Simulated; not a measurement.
## Sc2ZnS4 — ³³S NMR of the central transition

Cell: a computed structure from the Materials Project (it need not be an observed phase), taken as it stands.

```cif
data_Sc2ZnS4
_symmetry_space_group_name_H-M 'Fd-3m:1'
_symmetry_Int_Tables_number 227
_cell_length_a 10.5004
_cell_length_b 10.5004
_cell_length_c 10.5004
_cell_angle_alpha 90.000
_cell_angle_beta 90.000
_cell_angle_gamma 90.000
loop_
_atom_site_label
_atom_site_type_symbol
_atom_site_symmetry_multiplicity
_atom_site_Wyckoff_symbol
_atom_site_fract_x
_atom_site_fract_y
_atom_site_fract_z
Sc Sc 16 c 0.6250 0.3750 0.8750
Zn Zn 8 b 0.2500 0.2500 0.7500
S S 32 e 0.3794 0.6206 0.1206
```

One atom of each set is listed; the run and its k-mesh use a cell of 14 atoms with edges of 7.42, 7.42, 7.42 Å.

Level of theory: DFT, PBEsol, plane waves and PAW, scalar-relativistic, 420 eV cutoff, Γ-centred 5×5×5 k-points, Fermi–Dirac smearing 0.02 eV.

³³S has I = 3/2 and Q = -69.40 mb (Pyykkö 2018); at 16.4 T its Larmor frequency is ν₀ = 53.7 MHz. Only the quadrupole interaction is simulated: positions count from each site's isotropic chemical shift, and shift anisotropy, dipolar and J coupling are left out.

**Question.** Give C_Q, η, the quadrupolar product P_Q = |C_Q|(1 + η²/3)^½, the second-order isotropic shift and the breadth of the pattern (static powder) for each S site.

**Answer.** 

```json
{"site": "S", "first shell": "1 Zn at 2.35 Å, 3 Sc at 2.58 Å", "C_Q (MHz)": "-9.81", "η": "0.00", "P_Q (MHz)": "9.81", "δ_QIS (ppm)": "-835", "breadth (kHz)": "233"}
```

δ_QIS = −(ν_Q²/30ν₀²)[I(I+1) − 3/4](1 + η²/3) × 10⁶ ppm with ν_Q = 3|C_Q|/[2I(2I−1)]; it falls as 1/B₀² in ppm, and the breadth as 1/B₀ in kHz.

An axis of threefold or higher order runs through S, so V_zz lies along it and η is zero.

With a gap of 0.4 eV on this mesh, the gradients can still move by some per cent as the k-mesh gets denser.

The run took 11 s of wall time (11 s of CPU time) and 0.7 GiB at its peak, on 1 thread of Intel Xeon 6975P-C (Granite Rapids) (x86_64; 48 cores open to the job, memory cap 2.5 GiB, no GPU), a shared host with a load of 0.3 a core.
